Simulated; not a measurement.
# SrGaSiH: distorted cells

Level of theory: DFT PBE, scalar-relativistic, plane waves, PAW.

Cutoff 420 eV; k points 12×12×8 on the computed 4-atom cell (Γ-centred); Gaussian smearing, width 0.05 eV; no spin polarisation.

Reference cell:

```
CELL_PARAMETERS angstrom
4.18810 0.00000 0.00000
-2.09405 3.62700 0.00000
0.00000 0.00000 5.00250
ATOMIC_POSITIONS crystal
Sr 0.00000 0.00000 0.00000
Ga 0.66667 0.33333 0.54940
Si 0.33333 0.66667 0.44440
H 0.66667 0.33333 0.90310
```

Each variant moves atoms of this cell by the vectors given, if any (Å), and then applies a symmetric strain (tensor components, Cartesian axes). The reference cell isn't relaxed at this level. Energies are per atom at zero smearing, counted from the lowest variant. Pressure is positive in compression.

1. strain (xx yy zz yz xz xy, %) 7.59 7.59 -1.41 0.00 0.00 0.00; moves: Sr1 (0.000, 0.000, 0.040); Ga2 (0.000, 0.000, 0.105); Si3 (0.000, 0.000, 0.020); H4 (0.000, 0.000, -0.164)
2. strain (xx yy zz yz xz xy, %) 0.52 0.52 -2.48 0.00 0.00 0.00; moves: Sr1 (0.000, 0.000, 0.086); Ga2 (0.000, 0.000, -0.016); Si3 (0.000, 0.000, -0.235); H4 (0.000, 0.000, 0.165)
3. strain (xx yy zz yz xz xy, %) -0.12 -0.12 -1.62 0.00 0.00 0.00; moves: Sr1 (0.000, 0.000, 0.165); Ga2 (0.000, 0.000, 0.128); Si3 (0.000, 0.000, -0.189); H4 (0.000, 0.000, -0.104)
4. strain (xx yy zz yz xz xy, %) -3.45 -3.45 -1.95 0.00 0.00 0.00; moves: Sr1 (0.000, 0.000, 0.035); Ga2 (0.000, 0.000, 0.023); Si3 (0.000, 0.000, -0.022); H4 (0.000, 0.000, -0.036)
5. strain (xx yy zz yz xz xy, %) 1.37 1.37 -4.63 0.00 0.00 0.00; moves: Sr1 (0.000, 0.000, 0.072); Ga2 (0.000, 0.000, 0.013); Si3 (0.000, 0.000, -0.167); H4 (0.000, 0.000, 0.082)
6. strain (xx yy zz yz xz xy, %) -1.33 -1.33 7.67 0.00 0.00 0.00; moves: Sr1 (0.000, 0.000, 0.088); Ga2 (0.000, 0.000, 0.006); Si3 (0.000, 0.000, -0.012); H4 (0.000, 0.000, -0.081)
7. strain (xx yy zz yz xz xy, %) -1.72 -1.72 1.28 0.00 0.00 0.00; moves: Sr1 (0.000, 0.000, 0.188); Ga2 (0.000, 0.000, 0.089); Si3 (0.000, 0.000, -0.203); H4 (0.000, 0.000, -0.074)

Question: Order the variants by energy, lowest first.

Answer: 6 (0.0 meV/atom), 5 (5.5 meV/atom), 4 (14.2 meV/atom), 2 (33.8 meV/atom), 7 (43.7 meV/atom), 3 (64.9 meV/atom), 1 (135.8 meV/atom).

Question: Order them by pressure, highest first.

Answer: 4 (6.78 GPa), 7 (3.02 GPa), 3 (2.98 GPa), 2 (0.38 GPa), 5 (0.29 GPa), 6 (-0.61 GPa), 1 (-3.85 GPa).

Cost: 7 timed runs behind this (PBE single point; inputs of 4 atoms) took 21 to 26 s of wall time each (median 22 s), on one thread (processor not recorded). Launch command: `dft run input.yaml --threads 1 --pin off --max-ram 1331MiB --backend cpu --events-out ev --progress --plain --runs-dir out`. The program was a development build.
